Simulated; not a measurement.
# VPbO3 (P4mm): one cell, many starting occupations (series 2)

Aim: start the open shells of VPbO3 (P4mm) from different occupation matrices at one fixed cell, and see in which states the SCF ends. Cell and atoms stay fixed.

Method: DFT PBE+U (U = 7 eV, J = 0.5 eV on V d), plane waves, PAW, no spin–orbit coupling unless a run says so.

4 further runs of the same task are left out: 4 that didn't finish.

## (1) The structure to begin with

It takes space group P4mm (No. 99, tetragonal). Conventional cell: a = 3.800 Å, b = 3.800 Å, c = 4.670 Å, α = 90.00°, β = 90.00°, γ = 90.00°. V (site symmetry 4mm) has 5 O at 1.67 to 1.98 Å as nearest neighbours. Pb (site symmetry 4mm) has 4 O at 2.39 Å as nearest neighbours. O (site symmetry 2mm) is surrounded by 2 V at 1.98 Å and 2 Pb at 2.39 Å. Around O (site symmetry 4mm) lie 1 V at 1.67 Å.

Structure file:

```
CELL_PARAMETERS angstrom
3.80005 0.00000 0.00000
0.00000 3.80005 0.00000
0.00000 0.00000 4.67030
ATOMIC_POSITIONS crystal
V 0.00000 0.00000 0.00000
Pb 0.50000 0.50000 0.57080
O 0.50000 0.00000 0.88060
O 0.00000 0.50000 0.88060
O 0.00000 0.00000 0.35800
```

Magnetic order typed: ferromagnetic.

The runs: from atoms, default search; random orbitals: single harmonics, second filling; random orbitals: single harmonics, first filling.

An earlier series on this cell reached its lowest free state from «random orbitals: single harmonics, first filling», perhaps among other starts.

## (2) From atoms, default search

The input, input.yaml:

```yaml
crystal:
  lattice:
    - [3.80004987, 0.0, 0.0]
    - [0.0, 3.80004987, 0.0]
    - [0.0, 0.0, 4.67029984]
  atoms:
    - { symbol: V, position: [0.0, 0.0, 0.0], spin: 1.0, spin_axis: [1.0, 0.0, 0.0] }
    - { symbol: Pb, position: [0.5, 0.5, 0.5708] }
    - { symbol: O, position: [0.5, 0.0, 0.8806] }
    - { symbol: O, position: [0.0, 0.5, 0.8806] }
    - { symbol: O, position: [0.0, 0.0, 0.358] }
basis:
  ecutwfc: 420
  ecutrho_ratio: 4
kpoints:
  mp_grid: { grid: [5, 5, 4] }
hamiltonian:
  xc: pbe
  hubbard: { sites: [{ site: 0, l: d, u: 7.0, j: 0.5 }] }
scf:
  occupations: { method: gaussian, width: 0.05 }
output:
  forces: true
  stress: true
  eigenvalues: true
  populations: true
  hubbard: { sites: [{ site: 0, l: d }] }
  write_density: true
  write_potential: true
  elf: true
  volumetric_format: npy
magnetization:
  noncollinear: true
  spin_orbit: true
```

This run includes spin–orbit coupling.

Command:

```sh
dft run input.yaml --threads 4 --pin off --max-ram 6144MiB --backend cpu --events-out ev --progress --plain --runs-dir out
```

The log of the run:

```text
Warning: output.stress: scf.convergence.dr2_threshold = 1e-7 eV (the SCF's general default) is looser than the 5e-10 eV advised for a printed stress (1e-10 eV for each atom of the cell: 5). What an SCF threshold leaves in a stress goes as its square root, and in the free energy as the threshold itself, and one threshold admits the most on a small cell: of the crystals measured, under no hybrid functional and no lock of the moments, on runs that ended without the residual-converged pass, on stresses that held no estimate of that error, the worst erred by over 100 MPa in a component at 1e-7 eV an atom and by under 5 at 1e-10. Set scf.convergence.dr2_threshold to 5e-10 eV or tighter. The threshold is an SCF's pass mark: one that does not reach it within its budget of iterations ends unconverged, or closes short of it on a stop that the run arms, and scf.convergence.dr2_threshold's page says what that costs each kind of run
Warning: RAYON_NUM_THREADS=4 ignored (pool sized by the plan → 4); use --threads N
V: projections on atomic orbitals take those of the free atom [Ne] 3s2 3p6 3d3 4s2, of charge +0.00 (hamiltonian.pseudopotentials.projection_atoms); the dataset's partial waves leave at most 4.1e-10 of an orbital's norm unspanned inside its sphere
Pb: projections on atomic orbitals take those of the free atom [Xe 4f14] 5d10 6s2 6p2, of charge +0.00 (hamiltonian.pseudopotentials.projection_atoms); the dataset's partial waves leave at most 4.5e-6 of an orbital's norm unspanned inside its sphere
O: projections on atomic orbitals take those of the free atom [He] 2s2 2p4, of charge +0.00 (hamiltonian.pseudopotentials.projection_atoms); the dataset's partial waves leave at most 1.5e-11 of an orbital's norm unspanned inside its sphere
Engine: dft, aarch64-unknown-linux-gnu
Pseudopotentials: kind: paw_fr
Pseudopotential: V, paw_fr, valence charge 13, recommended cutoff 420 eV (normal), V.paw#standard-fr
Pseudopotential: Pb, paw_fr, valence charge 14, recommended cutoff 420 eV (normal), Pb.paw#standard-fr
Pseudopotential: O, paw_fr, valence charge 6, recommended cutoff 420 eV (normal), O.paw#standard-fr
Functional definition: PBE
  parameter kappa = 0.804
  parameter beta = 0.06672455060314922
  exchange = pbe_x(kappa = kappa, mu = beta*pi^2/3)
  correlation = pbe_c(beta = beta)
Crystal: 5 atoms, lattice volume = 67.441 Å³
Basis set: ecut = 420 eV, 1303 PW (Γ), exchange–correlation on 54×54×64 points (8 copies of the dense FFT grid, shifted against one another)
Bands: 56, of which v1, the nominal top of the filled ones, is band 45 counted from 1 (44 counted from 0)
Symmetry: 2 space group operations + 2 with time reversal
Magnetic group: BNS 25.59 (UNI 157), of the structure as read, at distance tolerance 4.1e-5 Å
k-points: 45 of 100 (time reversal used)
Projection manifold: j_resolved (fully-relativistic pseudo-atomic orbitals)
Non-local potential: V, projectors of the file, l = 0: 3, l = 1: 4, l = 2: 6, l = 3: 2
Non-local potential: Pb, projectors of the file, l = 0: 2, l = 1: 4, l = 2: 4, l = 3: 4
Non-local potential: O, projectors of the file, l = 0: 2, l = 1: 4, l = 2: 2
PAW form: soft (Blöchl's): semilocal exchange-correlation on the pseudo side does not see the compensation charge
PAW one-centre angular grid: V, 590 points (default); XC on 64 Gauss nodes
PAW one-centre angular grid: Pb, 590 points (default); XC on 96 Gauss nodes
PAW one-centre angular grid: O, 110 points (default); XC on 64 Gauss nodes
Initial density: superposition of atomic densities (chi_scale 0.1, normalization cell, long waves kept (reshape's long-wave potential 0.01 eV rms))
Starting moments: Σ|m| = 1 μB on 1 of 5 sites
Initial wavefunctions: pseudopotential atomic-orbital guess
Functional: x = pbe(κ = 0.804, μ = 0.2195149727645171), c = pbe(β = 0.06672455060314922)
SCF iter   1: F=—  HF=-16555.609959 eV  |F-HF|=—  |Δ(HF+E_count)|=         —  Δρ=6.93e-2  dr2=4.77e0  dr2_m=3.54e-1  ethr=3.10e-3  |M|=9.98e-1 ∫|m|=1.78e0 μB  |m|>n=0.0e0 m-floor=0.0e0 τ_xc=0.0e0 mc-row=0.0e0  β_m=1.00  ⟨swp⟩=6.6  Hψ=11832  notcnv=0  defer=4
preconditioner: auto → Kerker (q_TF=auto, 2.550 Å⁻¹)  [metal: Δε(μ)=0.018 eV  Ē_g=11.890 eV  σ=0.050 eV  W_gap=0.20  n_scr=18 (ndim 8)  ℏωp=27.5 eV  f_vac=0.000  D(μ)=2.18/eV (n_scr^D=18)]
spin=Noncollinear: Kerker preconditioning applied to the charge; magnetization (m_x, m_y, m_z) channels mix plain (no charge-response kernel on spin).
SCF iter   2: F=—  HF=-16555.696187 eV  |F-HF|=—  |Δ(HF+E_count)|=   8.62e-2  Δρ=4.65e-2  dr2=1.92e0  dr2_m=2.37e-2  ethr=3.10e-3  |M|=9.98e-1 ∫|m|=1.83e0 μB  |m|>n=0.0e0 m-floor=0.0e0 τ_xc=5.5e-4 mc-row=0.0e0  β_m=1.00  ⟨swp⟩=3.0  Hψ=4994  notcnv=0  defer=174
preconditioner: auto → Resta (q_TF=auto, 2.550 Å⁻¹)  ε∞=6.0  [insulator: Δε(μ)=0.527 eV  Ē_g=12.305 eV  σ=0.050 eV  W_gap=1.00  n_scr=18 (ndim 8)  ℏωp=27.5 eV  f_vac=0.000  D(μ)=0.00/eV (n_scr^D=0)  ε∞_Penn≈6.0]
spin=Noncollinear: Resta preconditioning applied to the charge; magnetization (m_x, m_y, m_z) channels mix plain (no charge-response kernel on spin).
SCF iter   3: F=—  HF=-16555.776991 eV  |F-HF|=—  |Δ(HF+E_count)|=   8.08e-2  Δρ=2.42e-2  dr2=4.44e-1  dr2_m=3.02e-3  ethr=3.10e-3  |M|=9.97e-1 ∫|m|=1.78e0 μB  |m|>n=0.0e0 m-floor=0.0e0 τ_xc=1.1e-3 mc-row=0.0e0  β_m=0.30  ⟨swp⟩=2.8  Hψ=4544  notcnv=0  defer=177
SCF iter   4: F=—  HF=-16555.971538 eV  |F-HF|=—  |Δ(HF+E_count)|=   1.95e-1  Δρ=1.51e-2  dr2=9.26e-2  dr2_m=7.13e-3  ethr=9.86e-4  |M|=9.97e-1 ∫|m|=1.70e0 μB  |m|>n=0.0e0 m-floor=0.0e0 τ_xc=1.4e-3 mc-row=0.0e0  β_m=0.30  ⟨swp⟩=3.1  Hψ=4204  notcnv=0  defer=191
SCF iter   5: F=—  HF=-16556.117203 eV  |F-HF|=—  |Δ(HF+E_count)|=   1.46e-1  Δρ=6.67e-3  dr2=2.32e-2  dr2_m=6.88e-3  ethr=2.06e-4  |M|=9.97e-1 ∫|m|=1.66e0 μB  |m|>n=0.0e0 m-floor=0.0e0 τ_xc=1.7e-3 mc-row=0.0e0  β_m=0.30  ⟨swp⟩=2.9  Hψ=4558  notcnv=0  defer=216
SCF iter   6: F=—  HF=-16556.199503 eV  |F-HF|=—  |Δ(HF+E_count)|=   8.23e-2  Δρ=5.73e-3  dr2=4.19e-3  dr2_m=5.09e-3  ethr=5.15e-5  |M|=9.97e-1 ∫|m|=1.63e0 μB  |m|>n=0.0e0 m-floor=0.0e0 τ_xc=2.0e-3 mc-row=0.0e0  β_m=0.30  ⟨swp⟩=2.5  Hψ=4781  notcnv=0  defer=220
SCF iter   7: F=—  HF=-16556.241158 eV  |F-HF|=—  |Δ(HF+E_count)|=   4.17e-2  Δρ=5.96e-3  dr2=3.51e-3  dr2_m=5.50e-3  ethr=9.31e-6  |M|=9.97e-1 ∫|m|=1.59e0 μB  |m|>n=0.0e0 m-floor=0.0e0 τ_xc=2.2e-3 mc-row=0.0e0  β_m=0.30  ⟨swp⟩=2.1  Hψ=4077  notcnv=0  defer=217
SCF iter   8: F=—  HF=-16556.265319 eV  |F-HF|=—  |Δ(HF+E_count)|=   2.42e-2  Δρ=5.09e-3  dr2=1.97e-3  dr2_m=4.01e-3  ethr=7.79e-6  |M|=9.97e-1 ∫|m|=1.57e0 μB  |m|>n=0.0e0 m-floor=0.0e0 τ_xc=2.4e-3 mc-row=0.0e0  β_m=0.30  ⟨swp⟩=2.0  Hψ=4292  notcnv=0  defer=218
SCF iter   9: F=—  HF=-16556.278041 eV  |F-HF|=—  |Δ(HF+E_count)|=   1.27e-2  Δρ=5.16e-3  dr2=4.35e-4  dr2_m=4.13e-3  ethr=4.38e-6  |M|=9.97e-1 ∫|m|=1.54e0 μB  |m|>n=0.0e0 m-floor=0.0e0 τ_xc=2.5e-3 mc-row=0.0e0  β_m=0.30  ⟨swp⟩=2.0  Hψ=3246  notcnv=0  defer=207
SCF iter  10: F=—  HF=-16556.286015 eV  |F-HF|=—  |Δ(HF+E_count)|=   7.97e-3  Δρ=4.74e-3  dr2=1.23e-4  dr2_m=3.47e-3  ethr=9.67e-7  |M|=9.97e-1 ∫|m|=1.51e0 μB  |m|>n=0.0e0 m-floor=0.0e0 τ_xc=2.6e-3 mc-row=0.0e0  β_m=0.30  ⟨swp⟩=2.1  Hψ=4211  notcnv=0  defer=204
[... 6 lines left out ...]
spin-set hold released at iteration 15 (site moments' squared step at or under half its running peak, from the soft ceiling on): the magnetisation degrees of freedom join the quasi-Newton model from the next iteration; the mixer history was flushed
[... 2 lines left out ...]
SCF iter  18: F=—  HF=-16556.302585 eV  |F-HF|=—  |Δ(HF+E_count)|=   6.28e-4  Δρ=6.95e-4  dr2=2.79e-5  dr2_m=7.51e-5  ethr=1.22e-7  |M|=9.97e-1 ∫|m|=1.34e0 μB  |m|>n=0.0e0 m-floor=0.0e0 τ_xc=3.4e-3 mc-row=0.0e0  β_m=0.73  ⟨swp⟩=3.4  Hψ=5160  notcnv=0  defer=213
SCF iter  19: F=—  HF=-16556.302752 eV  |F-HF|=—  |Δ(HF+E_count)|=   1.67e-4  Δρ=1.25e-4  dr2=4.95e-6  dr2_m=2.75e-6  ethr=6.19e-8  |M|=9.97e-1 ∫|m|=1.32e0 μB  |m|>n=0.0e0 m-floor=0.0e0 τ_xc=3.5e-3 mc-row=0.0e0  β_m=0.87  ⟨swp⟩=2.9  Hψ=4586  notcnv=0  defer=213
SCF iter  20: F=—  HF=-16556.302771 eV  |F-HF|=—  |Δ(HF+E_count)|=   1.85e-5  Δρ=1.03e-4  dr2=5.64e-6  dr2_m=5.21e-7  ethr=1.10e-8  |M|=9.97e-1 ∫|m|=1.31e0 μB  |m|>n=0.0e0 m-floor=0.0e0 τ_xc=3.6e-3 mc-row=0.0e0  β_m=0.93  ⟨swp⟩=2.9  Hψ=4421  notcnv=0  defer=215
SCF iter  21: F=—  HF=-16556.302775 eV  |F-HF|=—  |Δ(HF+E_count)|=   3.78e-6  Δρ=7.59e-5  dr2=3.58e-6  dr2_m=3.19e-7  ethr=1.10e-8  |M|=9.97e-1 ∫|m|=1.31e0 μB  |m|>n=0.0e0 m-floor=0.0e0 τ_xc=3.7e-3 mc-row=0.0e0  β_m=0.97  ⟨swp⟩=2.5  Hψ=4040  notcnv=0  defer=215
SCF iter  22: F=—  HF=-16556.302780 eV  |F-HF|=—  |Δ(HF+E_count)|=   5.07e-6  Δρ=3.25e-5  dr2=7.29e-8  dr2_m=1.73e-7  ethr=2.22e-10  |M|=9.97e-1 ∫|m|=1.31e0 μB  |m|>n=0.0e0 m-floor=0.0e0 τ_xc=3.8e-3 mc-row=0.0e0  β_m=0.98  ⟨swp⟩=17.0  Hψ=22390  notcnv=0
SCF iter  23: F=—  HF=-16556.302785 eV  |F-HF|=—  |Δ(HF+E_count)|=   5.78e-6  Δρ=2.51e-5  dr2=3.83e-7  dr2_m=1.13e-7  ethr=1.62e-10  |M|=9.97e-1 ∫|m|=1.31e0 μB  |m|>n=0.0e0 m-floor=0.0e0 τ_xc=3.9e-3 mc-row=0.0e0  β_m=0.99  ⟨swp⟩=12.7  Hψ=19141  notcnv=0
SCF iter  24: F=—  HF=-16556.302792 eV  |F-HF|=—  |Δ(HF+E_count)|=   6.83e-6  Δρ=2.34e-5  dr2=2.31e-7  dr2_m=3.17e-8  ethr=1.62e-10  |M|=9.97e-1 ∫|m|=1.31e0 μB  |m|>n=0.0e0 m-floor=0.0e0 τ_xc=4.2e-3 mc-row=0.0e0  β_m=0.98  ⟨swp⟩=5.0  Hψ=5680  notcnv=0
SCF iter  25: F=—  HF=-16556.302793 eV  |F-HF|=—  |Δ(HF+E_count)|=   9.94e-7  Δρ=1.78e-5  dr2=2.35e-7  dr2_m=8.57e-9  ethr=1.62e-10  |M|=9.96e-1 ∫|m|=1.31e0 μB  |m|>n=0.0e0 m-floor=0.0e0 τ_xc=4.3e-3 mc-row=0.0e0  β_m=0.99  ⟨swp⟩=4.2  Hψ=4914  notcnv=0
SCF iter  26: F=—  HF=-16556.302793 eV  |F-HF|=—  |Δ(HF+E_count)|=   1.31e-7  Δρ=1.22e-5  dr2=9.89e-8  dr2_m=5.35e-9  ethr=1.62e-10  |M|=9.96e-1 ∫|m|=1.31e0 μB  |m|>n=0.0e0 m-floor=0.0e0 τ_xc=4.3e-3 mc-row=0.0e0  β_m=0.99  ⟨swp⟩=9.6  Hψ=17394  notcnv=0
SCF iter  27: F=-16556.302793 eV  HF=-16556.302793 eV  |F-HF|=1.20e-8  |Δ(HF+E_count)|=   1.17e-7  Δρ=7.36e-6  dr2=3.67e-8  dr2_m=2.18e-9  ethr=1.62e-10  |M|=9.96e-1 ∫|m|=1.31e0 μB  |m|>n=0.0e0 m-floor=0.0e0 τ_xc=4.3e-3 mc-row=0.0e0  ⟨swp⟩=10.0  Hψ=14844  notcnv=0
SCF 1 converged in 27 iterations: F = -16556.302793 eV  dr2 = 3.67e-8
SCF converged after 27 iterations
Magnetization: |M| = 0.9965 μB,  M = (+0.9965, -0.0000, -0.0000) μB
Absolute magnetization: 1.3150 μB (∫|m|, with the PAW one-centre terms)
  site 0: m = (+0.7558, +0.0000, +0.0000) μB, |m| = 0.7558 μB  (R = 0.69 Å)
  site 1: m = (+0.0019, -0.0000, -0.0000) μB, |m| = 0.0019 μB  (R = 0.99 Å)
  site 2: m = (-0.0112, -0.0000, -0.0000) μB, |m| = 0.0112 μB  (R = 0.82 Å)
  site 3: m = (-0.0117, -0.0000, +0.0000) μB, |m| = 0.0117 μB  (R = 0.82 Å)
  site 4: m = (-0.0931, +0.0000, +0.0000) μB, |m| = 0.0931 μB  (R = 0.69 Å)
Free energy (F): -16556.302793 eV
Harris-Foulkes:  -16556.302793 eV  (|F-HF|=1.20e-8)
Internal energy: -16556.302793 eV  (E = F + TS)
E sigma→0 (E₀):  -16556.302793 eV
Fermi energy:    10.278323 eV
--- Per-component energies (eV) ---
  E_band       = -268.298417
  E_kinetic    = 1148.853693
  E_local      = -3317.835347  (includes V_loc(G=0)·N_el)
  E_nonlocal   = 445.591191
  E_hartree    = 1333.639525
  E_xc         = -573.575758
  E_vxc        = -581.347502  (∫ρ·V_xc dr)
  E_hubbard    = 4.972116  (on-site DFT+U / exact-exchange correction)
  E_vhub       = -0.088322  (the Hubbard potential's part of the band-sum identity)
  E_paw        = -12026.957868  (= ΣΔE_a)
  E_vpaw       = -630.755113  (= ΣTr[D̂ρ^β])
  E_aug_tail   = 0.007714  (compensation charges beyond the density's cutoff)
  E_ewald      = -3570.998059
  E_smearing   = -0.000000  (= −TS)
  E_closure    = 0.000000  (closes the sum)
  Σ components = -16556.302793   (vs F -16556.302793, Δ=0.00e0)
--- DFT+U+J on-site energies (Liechtenstein; fll double counting; per corrected site; eV) ---
  site 0 (l=d): U=7.0000  J=0.5000  Tr N=3.0869  E_int=26.945668  E_dc=21.973553  E_U=4.972116
--- Hubbard shell moments (per corrected site; Tr N, ν in electrons; μ in μ_B) ---
  shell 0: Tr N=3.0869  μ_S=(+1.1127, -0.0000, -0.0000)  μ_L=(-0.0214, +0.0000, -0.0000)  μ=(+1.0914, +0.0000, -0.0000)  ν=0.0328 along (+1.000, +0.000, +0.000)
--- Forces (eV/Å), atoms counted from 1 ---
  atom   1  V      0.00000000     0.00000000     0.82157594
  atom   2  Pb     0.00000000     0.00000000    -0.45070876
  atom   3  O      0.00000000     0.00000000    -0.10501402
  atom   4  O      0.00000000     0.00000000    -0.10505334
  atom   5  O      0.00000000     0.00000000    -0.16089971
  max |Σ_I F_I| component: 9.99e-5 eV/Å
--- Stress (GPa, compression-positive) ---
        6.937429       0.000000       0.000000
        0.000000       6.939342       0.000000
        0.000000       0.000000       4.768550
  P = ⅓ Tr σ = 6.2151 GPa (62.151 kbar)
--- Band table (eV; the first three rows and the last of 45) ---
  k-point 0: bands = ["-56.5520", "-55.4620", "-30.8922", "-30.5726", "-30.0920", "-29.9127", "-28.7612", "-28.7508", "-8.9794", "-8.9624", "-7.8739", "-7.8525", "-7.8262", "-7.7412", "-7.2149", "-7.2104", "-6.8529", "-6.8352", "-4.6954", "-4.6946", "-4.6923", "-4.6922", "-4.5679", "-4.5645", "2.8348", "2.8354", "5.0371", "5.0379", "5.1669", "5.1993", "5.2534", "5.8238", "6.0414", "6.3595", "6.3600", "6.4333", "6.4357", "6.7509", "6.7549", "7.2223", "7.2491", "8.0367", "8.0373", "8.1178", "8.1179", "12.4717", "12.4721", "12.8935", "13.2232", "13.2232", "13.4664", "13.6330", "13.6428", "14.0615", "14.3188", "14.3309"]
[... 3 lines left out ...]
Occupation matrices written to <dir>
--- Löwdin populations: 5 sites ---
  site symbol       q [e]
     0      V     11.4557
     1     Pb     13.1360
     2      O      6.8092
     3      O      6.8092
     4      O      6.6086
  spilling = 0.004029 (of n_electrons = 45.000000)
--- Occupation matrices: 1 shell (run DFT+U table (all-electron-ortho-atomic); ε = 1.11e-2) ---
  V0 d_3D: site group C4v (4mm)
  V0 d_3D spinor Tr n = 3.0869  λ = 0.064 0.193 0.193 0.234 0.238 0.250 0.250 0.301 0.369 0.993  [xy 1.00 E3/2(1.00) | 2× xz 0.50 E3/2(0.51) | 2× x2-y2 1.00 E3/2(1.00) | 2× yz 0.50 E1/2(0.51) | z2 1.00 E1/2(1.00) | z2 1.00 E1/2(1.00) | xy 1.00 E3/2(1.00)]
  Tr n, λ and their labels are of the run-group-symmetrised matrices; stabiliser: 4 of 16 elements of G0×{1,Θ} (closed), max defect 5.5e-16 at τ = 2.4e-3
```

Run time: 52 s. Hardware: 4 threads of Arm Neoverse V2, shared host; peak memory 1.1 GiB.

It ends with a gap on the mesh of 1.85 eV, pressure 6.2 GPa, moments in spheres V1 (0.76, 0.00, 0.00) μB, largest force component 0.82 eV/Å, 2 symmetry operations imposed.

The shells' filling, with natural orbitals sorted by occupation:

```csv
shell,channel,electrons,over 0.8,0.2 to 0.8,under 0.2
V 3d (atom 1),both spins,3.09,1,6,3
```

Spin moments on the atoms, as numbers:

```csv
atom,x (μB),y (μB),z (μB)
V1,0.76,0.00,0.00
O5,-0.09,0.00,0.00
```

Density in a lattice plane of the grid's cell (edges 3.80 and 4.67 Å, at 0.000 of the third edge), which holds V and O.

Values in e/Å³, 12 rows by 10 columns:
```
 9.02  4.54  0.75  1.01  4.25  7.09  4.25  1.01  0.75  4.54
 1.18  0.58  0.31  0.86  3.82  6.63  3.82  0.86  0.31  0.58
 0.11  0.10  0.13  0.36  1.07  1.80  1.07  0.36  0.13  0.10
 0.07  0.06  0.07  0.12  0.24  0.32  0.24  0.12  0.07  0.06
 0.22  0.17  0.09  0.07  0.08  0.09  0.08  0.07  0.09  0.17
 1.34  0.81  0.26  0.09  0.05  0.05  0.05  0.09  0.26  0.81
 6.11  3.42  0.66  0.14  0.05  0.04  0.05  0.14  0.66  3.42
 7.45  4.48  0.83  0.16  0.05  0.03  0.05  0.16  0.83  4.48
 3.31  1.86  0.50  0.13  0.05  0.03  0.05  0.13  0.50  1.86
 1.72  0.97  0.29  0.11  0.08  0.08  0.08  0.11  0.29  0.97
 8.66  4.48  0.58  0.21  0.30  0.37  0.30  0.21  0.58  4.48
16.58  9.20  1.25  0.56  1.38  2.31  1.38  0.56  1.25  9.20
```
Columns run along the first of these edges and rows up along the second, over one cell in 10 and 12 even steps from the bottom left corner. Atoms in the plane (fractional): V at (0.00, 0.00), O at (0.50, 0.88), O at (0.00, 0.36).

ELF in the same plane.

Ten even steps from '0' (0.01) to '9' (0.84):
```
88862279987899722688
99731389853589831379
77411499854589941147
22001589988899851002
00001468999998641000
00000135778775310000
10000012344432100000
44310000111110000134
88752000000000002578
99986200000000026899
99998520000000258999
57999730000000379997
35899741000001479985
67999741000001479997
99998520000000258999
66554210000000124556
44310000123210000134
77631003566653001367
88862026889886202688
78873149999999413788
```
Columns run along the first of these edges and rows up along the second, over one cell in 20 and 20 even steps from the bottom left corner. Atoms in the plane (fractional): V at (0.00, 0.00), O at (0.50, 0.88), O at (0.00, 0.36).

Both are smooth fields of the valence electrons: close to the nuclei they are not physical.

Outside the cores ELF peaks at 0.84 beside O, off the lines to its neighbours, 0.7 Å from O; 0.84 in the shell around O, 0.7 Å from O; 0.53 beside Pb, off the lines to its neighbours, 1.3 Å from Pb.

(Continued in part 2 of 2.)
